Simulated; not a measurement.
Crystal: Y2C.

```xyz
3
Lattice="1.8124 1.0464 5.9880 -1.8124 1.0464 5.9880 0.0000 -2.0928 5.9880" Properties=species:S:1:pos:R:3 pbc="T T T"
Y     0.0000    0.0000   13.3305
Y     0.0000    0.0000    4.6335
C     0.0000    0.0000    0.0000
```

* Program: an electronic-structure code
* Task: relaxation of cell and atoms
* Functional: PBE
* Potentials or basis: built-in PAW
* Cutoff: 420 eV (not typed: the program's choice for these potentials)
* k mesh: 9 × 9 × 9
* Occupations: fermi-dirac, width 0.05 eV
* Spin: no spin polarisation

At the start: volume 22.71 Å³/atom.

How do energy, volume and symmetry change on relaxing?

It ends after 6 steps and the volume is 23.06 Å³/atom (+1.5 %); space group R-3m (No. 166, to 0.05 Å).

The path:
```csv
step,energy change (eV),largest force (eV/Å),volume (Å³)
1,0.0000,0.3523,68.14
2,-0.0189,0.0270,69.69
3,-0.0202,0.0102,69.52
4,-0.0209,0.0114,69.16
5,-0.0210,0.0012,69.17
6,-0.0215,0.0014,69.17
```

Final structure:
```yaml
crystal:
  lattice:
    - [1.80318, 1.04107, 6.14142]
    - [-1.80318, 1.04107, 6.14142]
    - [0.00000, -2.08213, 6.14142]
  atoms:
    - { symbol: Y, position: [0.73971, 0.73971, 0.73971] }
    - { symbol: Y, position: [0.26029, 0.26029, 0.26029] }
    - { symbol: C, position: [0.00000, 0.00000, 0.00000] }
```

Caveat: the plane-wave basis is chosen anew once the cell has moved, so the energies of steps on either side of that aren't comparable.

Run time: the PBE cell relaxation behind this (3 atoms in its input) took 16 s of wall time on 2 threads of Arm Neoverse V2, with a peak memory of 0.4 GiB. The command was `dft run input.yaml --threads 2 --pin off --max-ram 5632MiB --backend cpu --events-out ev --progress --plain --runs-dir out`. The host was shared, and the program was a development build.
